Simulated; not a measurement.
Level of theory: DFT PBE, scalar-relativistic, plane waves, PAW. Settings: cutoff 420 eV, Γ-centred meshes spaced at most about 0.3 Å⁻¹, and about 0.25 Å⁻¹ or finer for metals (2π included), Gaussian smearing. No spin polarisation in the final relaxations.

All energies are static (0 K, no zero-point motion). Lower structures may exist.

Question: Which of these relaxed structures of InCu2 is the lowest in energy?
A.

Space group P4/mmm (No. 123). a = 3.650 Å, b = 3.650 Å, c = 5.091 Å, α = 90.00°, β = 90.00°, γ = 90.00°
```
atom  site  symmetry       x       y       z
  In    1d     4/mmm  0.5000  0.5000  0.5000
  Cu    1c     4/mmm  0.5000  0.5000  0.0000
  Cu    1b     4/mmm  0.0000  0.0000  0.5000
```

B.

Space group P6/mmm (No. 191). a = 4.806 Å, b = 4.806 Å, c = 8.175 Å, α = 90.00°, β = 90.00°, γ = 120.00°
```tsv
atom	site	symmetry	x	y	z
In	2e	6mm	0.0000	0.0000	0.3084
Cu	3g	mmm	0.5000	0.0000	0.5000
Cu	1a	6/mmm	0.0000	0.0000	0.0000
```

C.

Space group P4/mmm (No. 123). a = 3.454 Å, b = 3.454 Å, c = 4.383 Å, α = 90.00°, β = 90.00°, γ = 90.00°
| atom | site | symmetry | x | y | z |
| --- | --- | --- | --- | --- | --- |
| In | 1a | 4/mmm | 0.0000 | 0.0000 | 0.0000 |
| Cu | 2e | mmm. | 0.0000 | 0.5000 | 0.5000 |

D.

Space group P6_3/mmc (No. 194). a = 4.479 Å, b = 4.479 Å, c = 5.360 Å, α = 90.00°, β = 90.00°, γ = 120.00°
```json
{"atom": "In", "site": "2d", "symmetry": "-6m2", "x": "0.3333", "y": "0.6667", "z": "0.7500"}
{"atom": "Cu", "site": "2c", "symmetry": "-6m2", "x": "0.3333", "y": "0.6667", "z": "0.2500"}
{"atom": "Cu", "site": "2a", "symmetry": "-3m.", "x": "0.0000", "y": "0.0000", "z": "0.0000"}
```

Answer: D. It has the Ni2In type, space group P6_3/mmc (No. 194); the next, C, with space group P4/mmm (No. 123), lies 62 meV/atom higher. Counting all near atoms (those within 1.25 times the shortest distance at each site; a plus sign parts nearer from farther groups; a slash parts the counts of unlike sites), the lowest has In 11, Cu 11/14 and the next has In 8+4, Cu 4+4. Even the lowest lies +0.09 eV/atom against the elements.

The P6_3/mmc cell at 15.5 Å³/atom was relaxed from a cell as deposited in COD. Cells relaxed within their symmetry can be saddle points. Some candidate types were left out of the draw beforehand, so a known form may be missing.

Cost: 4 of the runs behind this (PBE cell relaxation; inputs of 3 to 6 atoms) needed 72 s to 6.6 min of wall time each, on one thread of Intel Xeon at 2.7 GHz. Launch command: `dft run input.yaml --threads 1 --pin off --max-ram 2560MiB --backend cpu --events-out ev --progress --plain --runs-dir out`. The hosts were shared with other jobs. The program was a development build.
